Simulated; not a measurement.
# ZrS2: stress in a strained cell

ZrS2 is deformed so: zz strain of +2 %. What stress and forces result, by LAPW, PAW and all-electron datasets made for the crystal?

Program: an electronic-structure code. Level of theory: DFT PBEsol, scalar-relativistic. These are calculated values, not measurements.

## Step 1: The system as given

It takes space group P-3m1 (No. 164, trigonal). Conventional cell: a = 3.630 Å, b = 3.630 Å, c = 5.850 Å, α = 90.00°, β = 90.00°, γ = 120.00°. Around Zr (site symmetry -3m) lie 6 S at 2.55 Å. S (site symmetry 3m) has 3 Zr at 2.55 Å as nearest neighbours.

As a file:

```cif
data_structure
_symmetry_space_group_name_H-M 'P-3m1'
_symmetry_Int_Tables_number 164
_cell_length_a 3.6300
_cell_length_b 3.6300
_cell_length_c 5.8500
_cell_angle_alpha 90.000
_cell_angle_beta 90.000
_cell_angle_gamma 120.000
_cell_volume 66.76
loop_
_atom_site_label
_atom_site_type_symbol
_atom_site_symmetry_multiplicity
_atom_site_Wyckoff_symbol
_atom_site_fract_x
_atom_site_fract_y
_atom_site_fract_z
_atom_site_occupancy
Zr1 Zr 1 a 0.00000 0.00000 0.00000 1
S1 S 2 d 0.33333 0.66667 0.24920 1
```

The file gives the conventional cell by its symmetry; the runs use the cell typed in the input.

Atoms are numbered in the order of the input: Zr1, S2, S3.

## Step 2: The deformed structure

Space group P-3m1 before, P-3m1 after.

## Step 3: Full-potential LAPW

Input file input.yaml:

```yaml
crystal:
  lattice:
    - [3.6299990406, 0.0, 0.0]
    - [-1.8149995203, 3.1436713848, 0.0]
    - [0.0, 0.0, 5.967]
  atoms:
    - { symbol: Zr, position: [0.0, 0.0, 0.0] }
    - { symbol: S, position: [0.3333333333, 0.6666666667, 0.2492] }
    - { symbol: S, position: [0.6666666667, 0.3333333333, 0.7508] }
kpoints:
  mp_grid: { grid: [8, 8, 4] }
  band_path:
    path:
      - [0.0, 0.0, 0.0]
      - [0.5, 0.0, 0.0]
      - [0.3333333333, 0.3333333333, 0.0]
      - [0.0, 0.0, 0.0]
      - [0.0, 0.0, 0.5]
      - [0.5, 0.0, 0.5]
      - [0.3333333333, 0.3333333333, 0.5]
      - [0.0, 0.0, 0.5]
      - [0.5, 0.0, 0.5]
    npoints: 5
scf:
  occupations: { method: fermi_dirac, width: 0.02 }
hamiltonian:
  xc: pbesol
  pseudopotentials: { kind: all_electron, lapw: { basis_error: 0.001 } }
output:
  forces: true
  stress: true
  eigenvalues: true
```

Command:

```sh
dft run input.yaml --threads 1 --pin off --max-ram 4096MiB --backend cpu --events-out ev --progress --plain --runs-dir out
```

## Step 4: Frozen-core PAW

Input file input.yaml:

```yaml
crystal:
  lattice:
    - [3.6299990406, 0.0, 0.0]
    - [-1.8149995203, 3.1436713848, 0.0]
    - [0.0, 0.0, 5.967]
  atoms:
    - { symbol: Zr, position: [0.0, 0.0, 0.0] }
    - { symbol: S, position: [0.3333333333, 0.6666666667, 0.2492] }
    - { symbol: S, position: [0.6666666667, 0.3333333333, 0.7508] }
kpoints:
  mp_grid: { grid: [8, 8, 4] }
scf:
  occupations: { method: fermi_dirac, width: 0.02 }
hamiltonian:
  xc: pbesol
  pseudopotentials: { kind: paw }
output:
  forces: true
  stress: true
  eigenvalues: true
  efg: { contact_densities: true }
```

## Step 5: Datasets made for this crystal

Edit input.yaml of step 4 so:

```diff
@@ -15,3 +15,3 @@
   xc: pbesol
-  pseudopotentials: { kind: paw }
+  pseudopotentials: { kind: all_electron, datasets: crystal }
 output:
```

(Steps that only read results are left out.)

Q: Predict the outcome of this session. Wanted: pressure; largest shear or deviatoric stress.

The runs gave:

```
                                 quantity                                              value
                                 pressure  LAPW -2.02, PAW -2.03, crystal datasets -2.01 GPa
largest shear or deviatoric stress (LAPW)                                           0.83 GPa
```

In words: The largest part of the stress beyond the pressure is 0.83 GPa in size, in the zz component; the atoms are carried along and not relaxed. No run of the undeformed cell stands beside it, so the pressure holds what the given cell had before the change. PAW: stress within 0.02 GPa of LAPW, forces within 2 meV/Å. Crystal datasets: stress within 0.01 GPa of LAPW, forces within 1 meV/Å.

Timing: 3 timed runs behind this (inputs of 3 atoms) needed 4.1 to 22 s of wall time each, on one thread of Arm Neoverse V1. The hosts were shared, so the times are rough. The program was a development build.
